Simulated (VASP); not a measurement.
# HBr (Cmc2_1) in VASP: further runs, part 2 of 3

VASP 6.6.1.

## Step 4: Single point, PBE

INCAR reads:

```
ALGO     = Normal         # electronic algorithm
EDIFF    = 1E-6           # SCF threshold, eV
ENCUT    = 520            # plane-wave cutoff, eV
GGA      = PE             # functional
ISIF     = 2              # what is computed and relaxed
ISMEAR   = 0              # smearing method
LASPH    = True           # aspherical terms in the spheres
LCHARG   = True           # write CHGCAR
LELF     = True           # ELF
LREAL    = False          # projectors in reciprocal space
LVHAR    = True         
LWAVE    = False          # write WAVECAR
NBANDS   = 16             # bands
NELM     = 80             # most SCF steps
PREC     = Accurate       # precision mode
SIGMA    = 0.02           # smearing width, eV
```

KPOINTS reads:

```
k-points
0
Gamma
  6 6 4
```

POSCAR reads:

```
HBr
1.0
    3.8226341706     -2.8611000025      0.0000000000
    3.8226341706      2.8611000025      0.0000000000
    0.0000000000      0.0000000000      5.4799909662
H Br
2 2
Direct
    0.9485791776      0.0514208224      0.6856871744
    0.0514208224      0.9485791776      0.1856871744
    0.7702377215      0.2297622785      0.4933128356
    0.2297622785      0.7702377215      0.9933128356
```

Potentials or basis: VASP PAW PBE potentials, release 64 (H, Br).

On the command line:

```sh
> cat potpaw_PBE.64/H/POTCAR potpaw_PBE.64/Br/POTCAR > POTCAR
> mpirun -np 1 vasp_std > vasp.out
```

OUTCAR:

```text
EDIFF = 1E-6
   ENCUT = 520
   GGA = PE
   ISIF = 2
   ISMEAR = 0
   LASPH = True
   LREAL = False
   NELM = 80
   PREC = Accurate

 ion  position               nearest neighbor table
   1  0.949  0.051  0.686-   3 1.47
   2  0.051  0.949  0.186-   4 1.47
   3  0.770  0.230  0.493-   1 1.47
   4  0.230  0.770  0.993-   2 1.47

  LATTYP: Found a base centered orthorhombic cell.
 ALAT       =     5.7222000050
 B/A-ratio  =     1.3360714995
 C/A-ratio  =     0.9576720425

  Lattice vectors:

 A1 = (  -3.8226341706,  -2.8611000025,   0.0000000000)
 A2 = (   3.8226341706,  -2.8611000025,   0.0000000000)
 A3 = (   0.0000000000,   0.0000000000,   5.4799909662)

Analysis of symmetry for initial positions (statically):
=====================================================================
 Subroutine PRICEL returns:
 Original cell was already a primitive cell.

 Routine SETGRP: Setting up the symmetry group for a
 base centered orthorhombic supercell.

 Subroutine GETGRP returns: Found  4 space group operations
 (whereof  2 operations were pure point group operations)
 out of a pool of  8 trial point group operations.

The static configuration has the point symmetry C_1h.
 The point group associated with its full space group is C_2v.

Analysis of symmetry for dynamics (positions and initial velocities):
=====================================================================
 Subroutine PRICEL returns:
 Original cell was already a primitive cell.

 Routine SETGRP: Setting up the symmetry group for a
 base centered orthorhombic supercell.

 Subroutine GETGRP returns: Found  4 space group operations
 (whereof  2 operations were pure point group operations)
 out of a pool of  8 trial point group operations.

The dynamic configuration has the point symmetry C_1h.
[... 117 lines left out ...]
   EMIN   =  10.00;   EMAX   =-10.00  energy-range for DOS
   EFERMI =   0.00;   METHOD = LEGACY
   ISMEAR =     0;   SIGMA  =   0.02  broadening in eV -4-tet -1-fermi 0-gaus
   EFERMI_NEDOS =   21; number of points for ismear=-14 and -15
   IALGO  =     38    algorithm
   IMIX   =      4    mixing-type and parameters
     AMIX     =   0.40;   BMIX     =  1.00
     AMIX_MAG =   1.60;   BMIX_MAG =  1.00
  volume/ion in A,a.u.               =      29.97       202.23
  Fermi-wavevector in a.u.,A,eV,Ry     =   0.836655  1.581048  9.523958  0.699991
  Thomas-Fermi vector in A             =   1.950415
   LORBIT       =      0    0 simple, 1 ext, 2 COOP (PROOUT), +10 PAW based schemes
   GGA     = PE    functional components
   LHFCALC =     F    Hartree Fock is set to
   AEXX    =    0.0000 exact exchange contribution
   IVDW    =     0    specifies the selected vdW correction
   LEPSILON=     F    determine dielectric tensor
   LRPA    =     F    only Hartree local field effects (RPA)
 non-spin polarized calculation
 Gauss-broadening in eV      SIGMA  =   0.02
  energy-cutoff  :      520.00
  volume of cell :      119.87
 maximum number of plane-waves:      3244
   NGX = 17   NGY = 17   NGZ = 21

 number of electron      15.9999996 magnetization

 Free energy of the ion-electron system (eV)
  ---------------------------------------------------
  ext. energy  EPLUGINS =         0.00000000
  ---------------------------------------------------
  free energy    TOTEN  =       -11.07669730 eV

  energy without entropy =      -11.07669730  energy(sigma->0) =      -11.07669730

 E-fermi :  -3.4561     XC(G=0):  -6.1149

 val. band max:       -3.5588731411   @ k =  -0.3333   0.3333   0.0000
 cond. band min:       1.4233160851   @ k =   0.0000   0.0000   0.0000
 fundamental gap:      4.9821892262
 Fermi energy:        -3.4561091776

 k-point     1 :       0.0000    0.0000    0.0000
  band No.  band energies     occupation
      1     -17.1179      2.00000
      2     -16.5857      2.00000
      3      -7.7462      2.00000
      4      -7.1696      2.00000
      5      -3.7892      2.00000
      6      -3.7752      2.00000
[... 433 lines left out ...]
      3      -7.6352      2.00000
      4      -7.3091      2.00000
      5      -4.3305      2.00000
      6      -4.0856      2.00000
[... 8 lines left out ...]
     15       7.7610      0.00000
     16       9.2544      0.00000

 [... further k-points ...]
[... 5 lines left out ...]
  --------------------------------------------------------------------------------------
  -------------------------------------------------------------------------------------
  Total       -0.0144458     -0.0183934     -0.0074942      0.0000000      0.0000000      0.0000000
  in kB       -0.1930845     -0.2458479     -0.1001681      0.0000000      0.0000000      0.0000000
  external PRESSURE =      -0.1797001 kB  Pullay stress =       0.0000000 kB

 VOLUME and BASIS-vectors are now :
 -----------------------------------------------------------------------------
  energy-cutoff  :      520.00
  volume of cell :      119.87
      direct lattice vectors                 reciprocal lattice vectors
     3.822634171 -2.861100003  0.000000000     0.130799856 -0.174757960  0.000000000
     3.822634171  2.861100003  0.000000000     0.130799856  0.174757960  0.000000000
     0.000000000  0.000000000  5.479990966     0.000000000  0.000000000  0.182482053

 POSITION                                       TOTAL-FORCE (eV/Angst)
 -----------------------------------------------------------------------------------
      3.82263     -2.56686      3.75756         0.000000     -0.005755      0.005961
      3.82263      2.56686      1.01756         0.000000      0.005755      0.005961
      3.82263     -1.54635      2.70335         0.000000      0.006288     -0.005961
      3.82263      1.54635      5.44335         0.000000     -0.006288     -0.005961
 -----------------------------------------------------------------------------------
    total drift:                                0.000000     -0.000000      0.000295

  FREE ENERGIE OF THE ION-ELECTRON SYSTEM (eV)
  ---------------------------------------------------
  free  energy   TOTEN  =       -11.0766972953 eV

  energy  without entropy=      -11.0766972953  energy(sigma->0) =      -11.07669730
```

stdout:

```text
POSCAR found type information on POSCAR H Br
 POSCAR found :  2 types and       4 ions
 scaLAPACK will be used
 LDA part: xc-table for (Slater+PW92), standard interpolation
 POSCAR, INCAR and KPOINTS ok, starting setup
 FFT: planning ... GRIDC
 FFT: planning ... GRID_SOFT
 FFT: planning ... GRID
 WAVECAR not read
 entering main loop
```

Run time: 44 s. Hardware: 1 thread of Intel Xeon Platinum 8488C (Sapphire Rapids), shared host; peak memory 0.25 GiB.

Results:

* Free energy: -11.0767 eV
* Pressure: 0.0 GPa
* Largest force: 0.009 eV/Å
* Band gap on the k mesh: 4.98 eV, indirect (least direct gap 5.03 eV)

Forces in eV/Å, atoms in the order of the input:
```
H    0.000 -0.006  0.006
H    0.000  0.006  0.006
Br   0.000  0.006 -0.006
Br   0.000 -0.006 -0.006
```

Levels at points of the mesh, in eV from the valence-band top:
| k point | band 4 | band 5 | band 6 | band 7 | band 8 | band 9 | band 10 | band 11 | band 12 | band 13 |
| --- | --- | --- | --- | --- | --- | --- | --- | --- | --- | --- |
| (0.00, 0.00, 0.00) | -3.61 | -0.23 | -0.22 | -0.07 | -0.05 | 4.98 | 6.08 | 7.51 | 8.51 | 8.69 |
| (0.50, 0.00, 0.00) | -3.53 | -0.75 | -0.51 | -0.28 | -0.15 | 6.72 | 6.97 | 8.36 | 8.44 | 9.16 |
| (0.50, 0.50, 0.00) | -3.74 | -0.97 | -0.38 | -0.27 | 0.00 | 5.73 | 5.89 | 7.50 | 8.86 | 9.95 |
| (0.00, 0.00, 0.50) | -3.85 | -0.50 | -0.50 | -0.05 | -0.05 | 6.90 | 6.90 | 7.72 | 7.72 | 9.65 |
| (0.50, 0.00, 0.50) | -4.01 | -0.37 | -0.37 | -0.11 | -0.11 | 6.04 | 6.04 | 8.23 | 8.23 | 10.12 |
| (0.50, 0.50, 0.50) | -3.90 | -0.54 | -0.54 | -0.52 | -0.52 | 6.84 | 6.84 | 9.07 | 9.07 | 9.17 |

A k mesh can miss the band edges. As with any semilocal functional, this PBE gap is likely too small.

## Step 5: Relaxation of cell and atoms, PBE

INCAR reads:

```
ALGO = Normal
EDIFF = 1E-6
EDIFFG = -0.01
ENCUT = 600
GGA = PE
IBRION = 2
ISIF = 3
ISMEAR = 0
LASPH = T
LCHARG = F
LREAL = F
LWAVE = F
NELM = 80
NSW = 100
PREC = Accurate
SIGMA = 0.02
```

KPOINTS is that of step 4.

POSCAR is that of step 4.

Potentials or basis: VASP PAW PBE potentials, release 64 (H, Br).

On the command line:

```sh
> cat potpaw_PBE.64/H/POTCAR potpaw_PBE.64/Br/POTCAR > POTCAR
> mpirun -np 1 vasp_std > vasp.out
```

OUTCAR:

```text
EDIFF = 1E-6
   EDIFFG = -0.01
   ENCUT = 600
   GGA = PE
   IBRION = 2
   ISIF = 3
   ISMEAR = 0
   LASPH = T
   LREAL = F
   NELM = 80
   NSW = 100
   PREC = Accurate

 ion  position               nearest neighbor table
   1  0.949  0.051  0.686-   3 1.47
   2  0.051  0.949  0.186-   4 1.47
   3  0.770  0.230  0.493-   1 1.47
   4  0.230  0.770  0.993-   2 1.47

  LATTYP: Found a base centered orthorhombic cell.
 ALAT       =     5.7222000050
 B/A-ratio  =     1.3360714995
 C/A-ratio  =     0.9576720425
[... 556 lines left out ...]

 [... further k-points ...]
[... 5 lines left out ...]
  --------------------------------------------------------------------------------------
  -------------------------------------------------------------------------------------
  Total        0.0030242     -0.0060753      0.0035207      0.0000000      0.0000000      0.0000000
  in kB        0.0404214     -0.0812033      0.0470584      0.0000000      0.0000000      0.0000000
  external PRESSURE =       0.0020922 kB  Pullay stress =       0.0000000 kB

 VOLUME and BASIS-vectors are now :
 -----------------------------------------------------------------------------
  energy-cutoff  :      600.00
  volume of cell :      119.87
      direct lattice vectors                 reciprocal lattice vectors
     3.822634171 -2.861100003  0.000000000     0.130799856 -0.174757960  0.000000000
     3.822634171  2.861100003  0.000000000     0.130799856  0.174757960  0.000000000
     0.000000000  0.000000000  5.479990966     0.000000000  0.000000000  0.182482053

 POSITION                                       TOTAL-FORCE (eV/Angst)
 -----------------------------------------------------------------------------------
      3.82263     -2.56686      3.75756         0.000000     -0.004104      0.004218
      3.82263      2.56686      1.01756         0.000000      0.004104      0.004218
      3.82263     -1.54635      2.70335         0.000000      0.004130     -0.004218
      3.82263      1.54635      5.44335         0.000000     -0.004130     -0.004218
 -----------------------------------------------------------------------------------
    total drift:                               -0.000000     -0.000000      0.000376

  FREE ENERGIE OF THE ION-ELECTRON SYSTEM (eV)
  ---------------------------------------------------
  free  energy   TOTEN  =       -11.0774990040 eV

  energy  without entropy=      -11.0774990040  energy(sigma->0) =      -11.07749900

 reached required accuracy - stopping structural energy minimisation
```

CONTCAR:

```text
HBr
   1.00000000000000
     3.8226341706000002   -2.8611000025000002    0.0000000000000000
     3.8226341706000002    2.8611000025000002    0.0000000000000000
     0.0000000000000000    0.0000000000000000    5.4799909661999999
  H               Br
     2     2
Direct
     0.9485791776000028    0.0514208223999972    0.6856871744000017
     0.0514208223999972    0.9485791776000028    0.1856871744000017
     0.7702377215000027    0.2297622784999973    0.4933128356000012
     0.2297622784999973    0.7702377215000027    0.9933128356000012

  0.00000000E+00  0.00000000E+00  0.00000000E+00
  0.00000000E+00  0.00000000E+00  0.00000000E+00
  0.00000000E+00  0.00000000E+00  0.00000000E+00
  0.00000000E+00  0.00000000E+00  0.00000000E+00
```

Run time: 50 s. Hardware: 1 thread of Intel Xeon Platinum 8488C (Sapphire Rapids), shared host; peak memory 0.27 GiB.

What came out:

- Free energy: -11.0775 eV
- Pressure after relaxing: 0.0 GPa
- Largest force after relaxing: 0.006 eV/Å
- Band gap on the k mesh: 4.98 eV, indirect (least direct gap 5.03 eV)

Forces on the atoms (eV/Å):
```
H    0.000 -0.004  0.004
H    0.000  0.004  0.004
Br   0.000  0.004 -0.004
Br   0.000 -0.004 -0.004
```

Final structure:
```cif
data_structure
_symmetry_space_group_name_H-M 'P 1'
_symmetry_Int_Tables_number 1
_cell_length_a 4.7748
_cell_length_b 4.7748
_cell_length_c 5.4800
_cell_angle_alpha 90.000
_cell_angle_beta 90.000
_cell_angle_gamma 73.627
_cell_volume 119.87
loop_
_atom_site_label
_atom_site_type_symbol
_atom_site_fract_x
_atom_site_fract_y
_atom_site_fract_z
_atom_site_occupancy
H1 H 0.94858 0.05142 0.68569 1
H2 H 0.05142 0.94858 0.18569 1
Br1 Br 0.77024 0.22976 0.49331 1
Br2 Br 0.22976 0.77024 0.99331 1
```

Caveat: the relaxation stopped at its first step, so nothing moved. A hybrid or GW would open this gap; PBE tends to underestimate it.

(Continued in part 3 of 3.)
